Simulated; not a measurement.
# ScCuO₂: reading a single point

```
Cu Sc O
1.0
     1.60246    2.77555    0.00000
     4.80739   -2.77555    0.00000
     0.00000    0.00000   11.33319
Cu Sc O
4 4 8
Direct
  0.00000 0.33330 0.25000
  0.50000 0.83330 0.25000
  0.49995 0.16665 0.75000
  0.99995 0.66665 0.75000
  0.00000 0.00000 0.00000
  0.50000 0.50000 0.00000
  0.00000 0.00000 0.50000
  0.50000 0.50000 0.50000
  0.00000 0.33330 0.08969
  0.50000 0.83330 0.08969
  0.49995 0.16665 0.58969
  0.99995 0.66665 0.58969
  0.00000 0.33330 0.41031
  0.50000 0.83330 0.41031
  0.00005 0.66665 0.91031
  0.50005 0.16665 0.91031
```

Method: PBE, collinear spin; PAW, plane waves to 420 eV, 6×3×2 (shifted by 0, 0.5, 0.5 steps) mesh, cold occupations (width 0.1301 eV), atoms fixed.

The state carries no moments; the state need not be the lowest.

Task: Is the cell too large or too small?

Result: The pressure is 4.8 GPa (compression positive), so with the atoms held at these fractions the cell would first expand. The principal stresses 4.2, 4.2, 6.0 GPa differ, so its shape would change too.

Task: What is the band gap?

Result: The gap on the k mesh is 2.42 eV; the mesh may miss the band edges, so the true gap of this level can be smaller.

Task: Which atom feels the largest force, and which way?

Result: The largest is on O13 (and as large on other atoms): 0.11 eV/Å, components (0.00, 0.00, 0.11). It makes 180° with the line to a nearest neighbour, Cu1 at 1.82 Å, pointing away from it.

Task: Which orbitals make up the band edges?

Result: Within 0.7 eV of the edges, the states project mainly on Cu d (73 %) and O p (19 %) below the gap and on Sc d (50 %) and Cu s (15 %) above it.

Task: What is the formation energy?

Result: -2.36 eV an atom against the elements' usual phases (free molecules for gases, crystals otherwise, with no correction for O₂ or N₂), so it is bound against them; other compounds may still compete. Relaxing would lower it.

Origin: a database entry at a rescaled volume. Caveats: the input typed no starting moments; an odd or shifted mesh can miss the band edges, so this level's true gap may be smaller.

Timing: the run behind this (16 atoms in its input) needed 63 s (wall time) on 2 threads (processor not recorded). The program was a development build.
